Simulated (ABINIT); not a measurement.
Wanted: the native input for an ABINIT 10.8.3 (patched build) run.

```
Task                                            : single point
Functional                                      : PBEsol
Potentials or basis                             : JTH PAW PBE v2.0
Cutoff                                          : 680 eV
k mesh                                          : 5 × 5 × 5
Occupations                                     : fermi-dirac, width 0.05 eV
Spin                                            : no spin polarisation
Fine-grid cutoff                                : 1278.94 eV
Exchange and correlation inside the PAW spheres : full angular mesh (pawxcdev 0, this build's default; the released program takes 1)
```

LaSe:

```
La Se
1.0
     0.00000    3.03000    3.03000
     3.03000    0.00000    3.03000
     3.03000    3.03000    0.00000
La Se
1 1
Direct
  0.00000 0.00000 0.00000
  0.50000 0.50000 0.50000
```

One way to write it, as run:

run.abi

```
pp_dirpath "./"
pseudos "La.GGA_PBE-JTH.xml, Se.GGA_PBE-JTH.xml"

acell 3*1.0 Angstrom
rprim
     0.0000000000     3.0300000000     3.0300000000
     3.0300000000     0.0000000000     3.0300000000
     3.0300000000     3.0300000000     0.0000000000
ntypat 2
znucl 57 34
natom 2
typat 1 2
xred
     0.0000000000     0.0000000000     0.0000000000
     0.5000000000     0.5000000000     0.5000000000

ecut 25.0
pawecutdg 47.0

kptopt 1
ngkpt 5 5 5
nshiftk 1
shiftk 0.0 0.0 0.0

ixc -116133

nband 16
occopt 3
tsmear 0.05 eV

nstep 100
tolvrs 1.0e-9

iomode 3
prtwf 0
prteig 0
prtebands 0
enunit 1
prtvol 2
prtden 1
prtvha 1
prtvclmb 1
prtpot 1
```

Potentials or basis: JTH PAW PBE v2.0.

Run with:

```sh
$ abinit run.abi > log 2>&1
```

It gave:

The pressure is -1.3 GPa and the band gap on the k mesh is none (metal or under the smearing width). The valence electrons inside the program's atomic spheres are La 7.92; Se 4.00.

Caveat: the PAW data sets were made with another functional, which shifts forces and pressure a little.

Wall time 29 s on 1 thread of Arm Neoverse N1, with other jobs on the host, peak memory 0.14 GiB.
